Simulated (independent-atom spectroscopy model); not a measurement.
## AgSbTe₂: microprobe k-ratios

Material: AgSbTe₂, density 7.211 g/cm³ (from a cell in the Crystallography Open Database). Simulated microprobe data: single-scattering Monte Carlo (8000 tracks, Dirac elastic cross sections, Joy-Luo stopping), k-ratios against notional pure-element standards, absorption on the way out, no fluorescence or Coster-Kronig feeding. H to Be give no line.

Input settings:

```yaml
task: "epma"
elements: ["Ag", "Sb", "Te"]
counts: [1, 1, 2]
density: 7.211   # g/cm^3
beam_energy: 20.0   # keV
take_off_angle: 40   # deg
```

Beam 20 keV at normal incidence, take-off angle 40°.

```
 line  mass share (%)  k-ratio  k / mass fraction  escaping fraction  mean depth (nm)
Ag Lα            22.3    0.221               0.99               0.77              380
Sb Lα            25.1    0.231               0.92               0.77              370
Te Lα            52.6    0.478               0.91               0.79              370
```

Run: 0.86 s of CPU time on 1 thread of Intel(R) Xeon(R) Processor @ 2.60GHz (shared host), peak memory 0.87 GiB. The time includes the standards where they had not yet been cached.
